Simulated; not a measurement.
Input, command and steps of a relaxation.

```yaml
crystal:
  lattice:
    - [3.9045402285, 3.8970647555, 5.441205991]
    - [3.8305715307, -3.8170704828, -5.4454728199]
    - [-3.8245459558, 3.825294163, -5.4470293419]
  atoms:
    - { symbol: Al, position: [0.5023948324, 0.4997448026, 0.4995392022] }
    - { symbol: Al, position: [0.4993600924, 0.0018247087, 0.9998037527] }
    - { symbol: Al, position: [0.0076234537, 0.994378988, 0.5047825736] }
    - { symbol: Al, position: [0.9990316264, 0.4994733564, 0.9942556014] }
    - { symbol: Ga, position: [0.0030999162, 0.5086100068, 0.4976498455] }
    - { symbol: Ga, position: [0.998483161, 0.99826479, 0.9960871287] }
    - { symbol: Ga, position: [0.482384904, 0.9900302437, 0.5102118841] }
    - { symbol: Ga, position: [0.4964997431, 0.499365573, 0.9963250917] }
    - { symbol: P, position: [0.748324753, 0.8741377968, 0.6210992924] }
    - { symbol: P, position: [0.7482322972, 0.3751716089, 0.1187264246] }
    - { symbol: P, position: [0.2491337182, 0.3728041256, 0.6213455405] }
    - { symbol: P, position: [0.2492664965, 0.8735206904, 0.1251310907] }
    - { symbol: P, position: [0.248885242, 0.3740833518, 0.124065516] }
    - { symbol: P, position: [0.7503477156, 0.8750733117, 0.1248188838] }
    - { symbol: P, position: [0.748276433, 0.3708823138, 0.6205185221] }
  symmetry: { detect: false }
basis:
  ecutwfc: 420
kpoints:
  mp_grid: { grid: [4, 3, 3] }
hamiltonian:
  xc: pbe
scf:
  occupations: { method: gaussian, width: 0.1 }
  lower_state_search: "off"
output:
  forces: true
  stress: true
  eigenvalues: true
relax:
  adjacent_minimum: "off"
  f_tol: 0.04
  max_steps: 25
  cell: { stress_tol: 0.3 }
```

```bash
dft run input.yaml --threads 4 --pin off --max-ram 9216MiB --backend cpu --events-out ev --progress --plain --runs-dir out
```

Theory: DFT PBE, scalar-relativistic, plane waves, PAW.

Of 7 frames 6 are shown, positions in Å and forces in eV/Å; the SCF threshold varies from step to step. Steps run on the plane waves of an earlier cell, with a Pulay correction in the pressure. The basis is chosen afresh for the last frame, the zero of the energies, and at times for earlier ones too; energy and pressure can step there, also at an unchanged geometry. Where two frames share a geometry here, they differ by under 2 meV/atom and 0.3 GPa.

```xyz
15
Lattice="3.9045 3.8971 5.4412 3.8306 -3.8171 -5.4455 -3.8245 3.8253 -5.4470" Properties=species:S:1:pos:R:3:forces:R:3 pbc="T T T" step=1 free_energy_over_end_meV_per_atom=2.12 pressure_GPa=0.05
Al    1.9654    1.9612   -2.7087   -0.0167    0.0232    0.0307
Al   -1.8670    5.7636   -2.7388    0.0051    0.0205    0.0632
Al    1.9082   -1.8350   -8.1229    0.0520   -0.0751    0.0276
Al    2.0115    5.7901   -2.6997   -0.0136   -0.0182    0.0272
Ga    0.0571   -0.0257   -5.4635    0.0706    0.0360   -0.0914
Ga    3.9130    3.8910   -5.4288   -0.0088   -0.0042   -0.0078
Ga    3.7245    0.0526   -5.5456    0.0110   -0.0537   -0.0521
Ga    0.0410    3.8400   -5.4447   -0.0046    0.0047    0.0104
P     3.8949    1.9555   -4.0715   -0.0306    0.0707   -0.0013
P     3.9045    1.9380    1.3816   -0.0156   -0.0195    0.0053
P     0.0244    1.9247   -4.0590   -0.0415    0.0153    0.0434
P     3.8408   -1.8842   -4.0820    0.0151    0.0011   -0.0212
P     1.9302    0.0166   -1.3586    0.0080   -0.0038   -0.0052
P     5.8044    0.0614   -1.3623    0.0127    0.0283    0.0101
P     1.9692    3.8741   -1.3281   -0.0432   -0.0255   -0.0389
15
Lattice="3.8438 3.8470 5.4536 3.8776 -3.8648 -5.4652 -3.8614 3.8690 -5.4567" Properties=species:S:1:pos:R:3:forces:R:3 pbc="T T T" step=2 free_energy_over_end_meV_per_atom=0.90 pressure_GPa=0.00
Al    1.9375    1.9320   -2.7174   -0.0234    0.0059   -0.0002
Al   -1.9333    5.7879   -2.7302   -0.0437    0.0109    0.0064
Al    1.9412   -1.8746   -8.1460    0.0687   -0.0575   -0.0240
Al    1.9351    5.7605   -2.7083   -0.0190   -0.0127   -0.0125
Ga    0.0760   -0.0168   -5.4988    0.0615    0.0562   -0.0404
Ga    3.8663    3.8370   -5.4411    0.0099    0.0131    0.0055
Ga    3.7240   -0.0082   -5.5702    0.0066   -0.0595   -0.0047
Ga   -0.0063    3.8402   -5.4500   -0.0186   -0.0005    0.0333
P     3.8637    1.9008   -4.0868   -0.0143    0.0389    0.0071
P     3.8655    1.9015    1.3789    0.0167   -0.0368    0.0164
P    -0.0006    1.9199   -4.0707   -0.0331    0.0146    0.0345
P     3.8650   -1.9337   -4.0945    0.0123    0.0100   -0.0073
P     1.9277   -0.0102   -1.3639    0.0061   -0.0002    0.0032
P     5.7942   -0.0118   -1.3581    0.0056    0.0202    0.0016
P     1.9165    3.8431   -1.3398   -0.0352   -0.0026   -0.0189
15
Lattice="3.8471 3.8520 5.4508 3.8750 -3.8657 -5.4610 -3.8608 3.8691 -5.4533" Properties=species:S:1:pos:R:3:forces:R:3 pbc="T T T" step=3 free_energy_over_end_meV_per_atom=0.69 pressure_GPa=0.00
Al    1.9362    1.9335   -2.7150   -0.0004    0.0061    0.0045
Al   -1.9351    5.7948   -2.7249   -0.0063    0.0130   -0.0031
Al    1.9434   -1.8875   -8.1431    0.0136   -0.0501   -0.0295
Al    1.9340    5.7654   -2.7067   -0.0284   -0.0132   -0.0073
Ga    0.0868   -0.0097   -5.5073    0.0485    0.0120   -0.0377
Ga    3.8693    3.8424   -5.4333    0.0152   -0.0043   -0.0003
Ga    3.7246   -0.0133   -5.5663    0.0115   -0.0094    0.0010
Ga   -0.0093    3.8444   -5.4395   -0.0140    0.0172    0.0230
P     3.8638    1.9033   -4.0835   -0.0003    0.0142    0.0123
P     3.8644    1.9108    1.3775   -0.0001   -0.0194    0.0174
P    -0.0002    1.9198   -4.0682   -0.0193    0.0169    0.0247
P     3.8629   -1.9331   -4.0895    0.0037    0.0033    0.0017
P     1.9277   -0.0097   -1.3621    0.0032   -0.0001    0.0010
P     5.7934   -0.0090   -1.3487   -0.0007    0.0124   -0.0039
P     1.9183    3.8464   -1.3411   -0.0262    0.0014   -0.0037
15
Lattice="3.8538 3.8636 5.4493 3.8687 -3.8703 -5.4551 -3.8606 3.8689 -5.4484" Properties=species:S:1:pos:R:3:forces:R:3 pbc="T T T" step=4 free_energy_over_end_meV_per_atom=0.34 pressure_GPa=-0.01
Al    1.9323    1.9384   -2.7061   -0.0068    0.0083    0.0160
Al   -1.9414    5.8148   -2.7152    0.0336    0.0037   -0.0183
Al    1.9447   -1.9355   -8.1526   -0.0553   -0.0271   -0.0391
Al    1.9210    5.7738   -2.7011   -0.0080   -0.0132    0.0065
Ga    0.1288    0.0020   -5.5438    0.0223   -0.0311   -0.0182
Ga    3.8744    3.8492   -5.4165    0.0167    0.0039   -0.0155
Ga    3.7292   -0.0209   -5.5544    0.0100    0.0432    0.0112
Ga   -0.0217    3.8602   -5.4134   -0.0011    0.0023    0.0021
P     3.8589    1.9059   -4.0751    0.0316   -0.0236    0.0182
P     3.8573    1.9379    1.3762   -0.0243    0.0064    0.0110
P     0.0030    1.9170   -4.0684    0.0082    0.0226    0.0041
P     3.8523   -1.9354   -4.0780   -0.0094   -0.0096    0.0081
P     1.9267   -0.0095   -1.3582   -0.0044    0.0034    0.0012
P     5.7877   -0.0073   -1.3242   -0.0056    0.0063   -0.0021
P     1.9230    3.8541   -1.3379   -0.0075    0.0043    0.0149
15
Lattice="3.8581 3.8694 5.4556 3.8612 -3.8743 -5.4541 -3.8632 3.8698 -5.4524" Properties=species:S:1:pos:R:3:forces:R:3 pbc="T T T" step=5 free_energy_over_end_meV_per_atom=0.12 pressure_GPa=-0.01
Al    1.9185    1.9475   -2.6932    0.0023    0.0083    0.0153
Al   -1.9459    5.8290   -2.7185    0.0385   -0.0092   -0.0175
Al    1.9340   -1.9822   -8.1824   -0.0592   -0.0109   -0.0339
Al    1.9063    5.7745   -2.6929   -0.0023   -0.0086    0.0059
Ga    0.1720    0.0055   -5.5801    0.0099   -0.0375   -0.0003
Ga    3.8707    3.8569   -5.4118    0.0092   -0.0044   -0.0098
Ga    3.7284   -0.0200   -5.5388   -0.0025    0.0417    0.0103
Ga   -0.0353    3.8683   -5.4021    0.0050    0.0120   -0.0082
P     3.8421    1.9114   -4.0692    0.0362   -0.0188    0.0165
P     3.8544    1.9532    1.3772   -0.0243    0.0125    0.0060
P     0.0051    1.9140   -4.0765    0.0046    0.0083    0.0052
P     3.8394   -1.9385   -4.0694   -0.0076   -0.0025    0.0084
P     1.9241   -0.0089   -1.3560   -0.0053    0.0004   -0.0017
P     5.7795   -0.0100   -1.3091   -0.0047    0.0071   -0.0024
P     1.9258    3.8607   -1.3227    0.0001    0.0016    0.0062
15
Lattice="3.8565 3.8747 5.4636 3.8573 -3.8789 -5.4608 -3.8611 3.8671 -5.4551" Properties=species:S:1:pos:R:3:forces:R:3 pbc="T T T" step=7 free_energy_over_end_meV_per_atom=0.00 pressure_GPa=-0.01
Al    1.9073    1.9573   -2.6802   -0.0099   -0.0055    0.0061
Al   -1.9415    5.8268   -2.7187    0.0078   -0.0007    0.0064
Al    1.9234   -2.0263   -8.2239   -0.0091   -0.0159   -0.0114
Al    1.8985    5.7693   -2.6850    0.0042   -0.0058    0.0074
Ga    0.2135   -0.0010   -5.6055   -0.0301   -0.0011    0.0102
Ga    3.8691    3.8636   -5.4140   -0.0030    0.0128   -0.0098
Ga    3.7214   -0.0140   -5.5294    0.0040    0.0150   -0.0080
Ga   -0.0392    3.8722   -5.3999   -0.0017   -0.0203   -0.0099
P     3.8245    1.9187   -4.0690    0.0103   -0.0075    0.0127
P     3.8513    1.9600    1.3793    0.0059    0.0096   -0.0078
P     0.0084    1.9087   -4.0840    0.0123    0.0116   -0.0125
P     3.8326   -1.9383   -4.0666   -0.0109   -0.0178   -0.0074
P     1.9213   -0.0099   -1.3578    0.0052    0.0108    0.0054
P     5.7727   -0.0153   -1.3086   -0.0026    0.0118    0.0100
P     1.9260    3.8645   -1.3038    0.0176    0.0030    0.0085
```

The run took 100 s on 4 threads of Arm Neoverse V1, on a shared host, peak memory 0.9 GiB.

The k mesh is coarse.